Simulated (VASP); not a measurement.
EuO (series): single point with PBE

**Measured values to compare with.**

From a printed reference work, monograph, for a bulk crystal of EuO at 300 K: band gap 1.115 eV (optical).

EuO (series):

```
Eu O
1.0
     0.00000    2.57195    2.57195
     2.57195    0.00000    2.57195
     2.57195    2.57195    0.00000
Eu O
1 1
Direct
  0.00000 0.00000 0.00000
  0.50000 0.50000 0.50000
```

| Item | Value |
| --- | --- |
| Program | VASP 6.6.1 |
| Task | single point |
| Functional | PBE |
| Potentials or basis | VASP PAW PBE potentials, release 64 (Eu, O) |
| Cutoff | 520 eV |
| k mesh | 14 × 14 × 14 |
| Occupations | gaussian, width 0.1 eV |
| Spin | collinear spin, typed start |
| Starting moments | [7.28, 0.0] μB |
| Dipole correction | no |
| Further INCAR settings | ALGO = Fast; EDIFF = 1e-06; NBANDS = 22 |

The pressure is -4.5 GPa. The band gap on the k mesh is none (metal or under the smearing width). The net moment is 6.97 μB per cell, the site moments are Eu +6.59; O -0.10 μB and the valence electrons inside the program's atomic spheres are Eu 14.80; O 4.95.

Levels at points of the mesh, in eV from the Fermi level:
Spin up:
| k point | band 11 | band 12 | band 13 | band 14 | band 15 | band 16 | band 17 | band 18 | band 19 | band 20 |
| --- | --- | --- | --- | --- | --- | --- | --- | --- | --- | --- |
| (0.00, 0.00, 0.00) | -0.26 | -0.26 | -0.26 | 0.04 | 0.04 | 0.04 | 1.60 | 1.60 | 1.64 | 3.84 |
| (0.50, 0.00, 0.00) | -0.50 | -0.29 | -0.29 | -0.29 | -0.25 | 2.21 | 4.32 | 4.32 | 4.69 | 7.58 |
| (0.50, 0.50, 0.00) | -0.41 | -0.38 | -0.38 | -0.31 | -0.06 | -0.06 | 3.37 | 5.69 | 6.54 | 6.54 |
Spin down:
```tsv
k point	band 5	band 6	band 7	band 8	band 9	band 10	band 11	band 12
(0.00, 0.00, 0.00)	-17.64	-3.81	-3.81	-3.81	0.64	2.71	2.71	2.71
(0.50, 0.00, 0.00)	-16.43	-5.80	-4.87	-4.87	3.03	3.67	4.13	4.13
(0.50, 0.50, 0.00)	-18.06	-3.86	-3.77	-3.77	-0.24	4.15	4.25	4.33
```

It took 6.2 min on 1 thread of Intel(R) Xeon(R) Platinum 8488C (Sapphire Rapids), on a shared host, peak memory 0.28 GiB.

A measured gap of EuO is 1.115 eV (optical; 300 K; a printed reference work, monograph); the calculated 0.00 eV misses it by -1.11 eV. So large a miss can be the level of theory's own, or it may mean another phase, state or a wrong row. Spin-orbit coupling on Eu is left out. The value is that of PBE on a finite k mesh, which can miss the band edges, without temperature or zero-point motion. Semilocal functionals fall short of measured gaps as a rule. The run's magnetic order (collinear spin, typed start) needn't be the measured crystal's.

Caveat: spin-orbit coupling is left out, which moves the levels of the heavy elements; a cell with one magnetic atom can't hold antiferromagnetic order, which such compounds often take; without U or exact exchange the f levels are misplaced, which can close gaps and shift moments and volumes. The state reached can hang on the start; a lower one may exist.
